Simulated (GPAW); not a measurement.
Set up this calculation in GPAW 26.7.0, as an ASE script.

* Task: single point
* Functional: LDA
* Potentials or basis: the program's PAW data sets (release 1.2.1) made for this functional
* Cutoff: 600 eV
* Basis: pw
* k mesh: 5 × 5 × 5
* Occupations: fermi-dirac, width 0.05 eV
* Spin: no spin polarisation
* Maxiter: 120
* Convergence: default

The system is CSO.

```
S O C
1.0
     2.60072   -3.62786    0.00000
     2.60072    3.62786    0.00000
    -0.93099    0.00000    4.14162
S O C
1 1 1
Cartesian
  0.6916 0.0000 4.1354
  3.6703 0.0000 1.8075
  2.7876 0.0000 1.0286
```

The cell comes from a database or a generator and needn't be the stable form of this composition.

One way to write it, as run:

run.py

```python
from ase import Atoms
from ase.dft.bandgap import bandgap
from ase.io import write
from ase.units import GPa
from gpaw import GPAW, PW

atoms = Atoms(['S', 'O', 'C'],
              cell=[[2.600716, -3.627861, 0.0],
                    [2.600716, 3.627861, 0.0],
                    [-0.93099, 0.0, 4.141623]],
              scaled_positions=[[0.311682, 0.311682, 0.998505],
                                [0.783742, 0.783742, 0.436429],
                                [0.580387, 0.580387, 0.248345]],
              pbc=True)

calc = GPAW(mode=PW(600),
            xc='LDA',
            kpts={'size': (5, 5, 5), 'gamma': True},
            occupations={'name': 'fermi-dirac', 'width': 0.05},
            nbands=17,
            maxiter=120,
            txt='gpaw.txt')
atoms.calc = calc
energy = atoms.get_potential_energy()
forces = atoms.get_forces()
stress = atoms.get_stress()
calc.write('gs.gpw')
write('result.traj', atoms)
print(f'Energy: {energy:.6f} eV')
print('Forces (eV/A):')
print(forces.round(4))
print('Stress (GPa):', (stress / GPa).round(3))
print('Fermi level:', round(calc.get_fermi_level(), 4), 'eV')
print(f'Gap: {bandgap(calc)[0]:.4f} eV, direct: {bandgap(calc, direct=True)[0]:.4f} eV')
```

Potentials or basis: the program's PAW data sets (release 1.2.1) made for this functional, pw.

The run is started by

```bash
$ OMP_NUM_THREADS=1 python run.py
```

Results of the run:

The pressure is -3.3 GPa and the largest force is 1.204 eV/Å. The band gap on the k mesh is 4.83 eV, indirect (least direct gap 4.91 eV).

Caveat: the cutoff is short for stress and forces, so pressures can be off by a GPa or more; an odd mesh through Γ misses points on the zone boundary, where band edges often lie.

It took 32 s on 1 thread of Arm Neoverse V1, on a shared host, peak memory 0.19 GiB.
